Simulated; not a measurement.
**RbAu: response to uniaxial strain along a**

One table from this session's results is given with a row withheld; the runs are named, their logs left out.

Method: DFT LDA, scalar-relativistic, plane waves, PAW.

## The starting structure

The structure is cubic, space group Pm-3m (No. 221). Conventional cell: a = 4.098 Å, b = 4.098 Å, c = 4.098 Å, α = 90.00°, β = 90.00°, γ = 90.00°. Around Rb (site symmetry m-3m) lie 8 Au at 3.55 Å. Au (site symmetry m-3m) is surrounded by 8 Rb at 3.55 Å.

Structure file:

```cif
data_structure
_symmetry_space_group_name_H-M 'P 1'
_symmetry_Int_Tables_number 1
_cell_length_a 4.0980
_cell_length_b 4.0980
_cell_length_c 4.0980
_cell_angle_alpha 90.000
_cell_angle_beta 90.000
_cell_angle_gamma 90.000
_cell_volume 68.82
loop_
_atom_site_label
_atom_site_type_symbol
_atom_site_fract_x
_atom_site_fract_y
_atom_site_fract_z
_atom_site_occupancy
Rb1 Rb 0.50000 0.50000 0.50000 1
Au1 Au 0.00000 0.00000 0.00000 1
```

Source of the structure: the Crystallography Open Database.

Set-up of the first run:

(A quick probe on a coarse mesh, which set the mesh and smearing, is not shown.)

File input.yaml:

```yaml
crystal:
  lattice:
    - [4.098, 0.0, 0.0]
    - [0.0, 4.098, 0.0]
    - [0.0, 0.0, 4.098]
  atoms:
    - { symbol: Rb, position: [0.5, 0.5, 0.5] }
    - { symbol: Au, position: [0.0, 0.0, 0.0] }
basis:
  ecutwfc: 420
kpoints:
  mp_grid: { grid: [10, 10, 10] }
hamiltonian:
  xc: lda
scf:
  occupations: { method: gaussian, width: 0.01 }
output:
  forces: true
  stress: true
  eigenvalues: true
  write_density: true
  write_potential: true
  elf: true
  volumetric_format: npy
relax:
  adjacent_minimum: "off"
  f_tol: 0.005
  max_steps: 80
  cell: { stress_tol: 0.05 }
```

The run is started by

```console
dft run input.yaml --threads 1 --pin off --max-ram 2560MiB --backend cpu --events-out ev --progress --plain --runs-dir out
```

Among the steps run: Relaxing cell and atoms; Second relaxation, mesh chosen anew; Reference cell for the strains; The cell strained by -1.5 %; Strain +1.5 %; The cell strained by -3.0 %; At +3.0 %; The cell strained by -4.5 %; At +4.5 %.

One of the session's tables, all rows but one given; the rest of the session is left out.

Lengths are those of the vectors of the cell that was run; stresses in GPa:

| strain (%) | ΔE (meV/atom) | a (Å) | b (Å) | c (Å) |
| --- | --- | --- | --- | --- |
| -4.5 | 2.2 | 3.727 | 3.972 | 3.972 |
| -3.0 | 1.0 | 3.785 | 3.949 | 3.949 |
| -1.5 | 0.3 | 3.844 | 3.925 | 3.925 |
| +0.0 | 0.0 | 3.902 | 3.902 | 3.902 |
| +1.5 | ? | ? | ? | ? |
| +3.0 | 1.1 | 4.019 | 3.853 | 3.853 |
| +4.5 | 2.5 | 4.078 | 3.828 | 3.828 |

**Question.** Estimate the row for strain (%) = +1.5.

Worked estimate for «ΔE (meV/atom)». A straight line through the neighbours (0.0, 0.0) and (3.0, 1.1) gives 0.0 + (1.1 − 0.0) × (1.5 − 0.0) / (3.0 − 0.0) = 0.6; a parabola fitted to 4 rows on both sides gives 0.3.

As computed: ΔE (meV/atom): 0.3; a (Å): 3.961; b (Å): 3.877; c (Å): 3.877. In «ΔE (meV/atom)» the line misses by +0.3 and the parabola by 0.0.

ΔE is over the unstrained cell. Stress in GPa, positive in compression, on the Cartesian axes of the input. 

Wall-clock times with 2 atoms in the input: LDA single point (2 runs), 1.1 to 6.8 s each; LDA cell relaxation (8 runs), 11 to 73 s each. They ran on one thread of Arm Neoverse V1. Each time covers all that its run computed. The hosts were shared, and the program was a development build.
